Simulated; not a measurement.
Runs of the program on Pb. The structure is cubic, space group Fm-3m (No. 225). Conventional cell: a = 4.950 Å, b = 4.950 Å, c = 4.950 Å, α = 90.00°, β = 90.00°, γ = 90.00°. Around Pb (site symmetry m-3m) lie 12 Pb at 3.50 Å.

```tsv
task	level	k mesh	cutoff (eV)	smearing	basis error allowed	mesh quality	gap on the mesh (eV)	pressure (GPa)
single point	RPBE	9 × 9 × 9	154	gaussian 0.05 eV	0.001 eV/atom	not flagged	none	(a)
single point	PBE	9 × 9 × 9	154	gaussian 0.016 eV	0.001 eV/atom	not flagged	none	2.3
band structure	BLYP	9 × 9 × 9	154	fermi-dirac 0.05 eV	0.001 eV/atom	not flagged	-	5.9
single point	PBE	9 × 9 × 9	154	gaussian 0.012 eV	0.001 eV/atom	not flagged	none	2.3
single point	PBE	4 × 4 × 4	135	fermi-dirac 0.02 eV	0.003 eV/atom	coarse	none	1.9
band structure	r2SCAN	9 × 9 × 9	154	fermi-dirac 0.05 eV	0.001 eV/atom	not flagged	-	1.1
single point	PBE	9 × 9 × 9	154	gaussian 0.027 eV	0.001 eV/atom	not flagged	none	2.3
```

Alike in all rows: potentials or basis all-electron LAPW, scalar-relativistic; no spin polarisation; cell as given.

Fill in the values left out.

(a) 3.9.

Caveats: some runs use coarse meshes; spin-orbit coupling is left out, which moves the levels of the heavy elements (some runs); the k mesh is thin for a metal, which can move the energy by tens of meV per atom (some runs).

A k mesh can miss the band edges, and the runs leave out spin-orbit coupling on Pb.

A gap of «none» marks a metal or a gap under the smearing width.

Wall times: RPBE single point, 3.2 s; PBE single point (4 runs), 1.2 to 3.5 s each; BLYP band structure, 4.6 s; r2SCAN band structure, 6.7 s. They ran on one thread of Arm Neoverse V1. Launch command: `dft run input.yaml --threads 1 --pin off --max-ram 3072MiB --backend cpu --events-out ev --progress --plain --runs-dir out`. The times give a sense of scale, and aren't a controlled comparison. The hosts were shared with other jobs. The program was a development build.
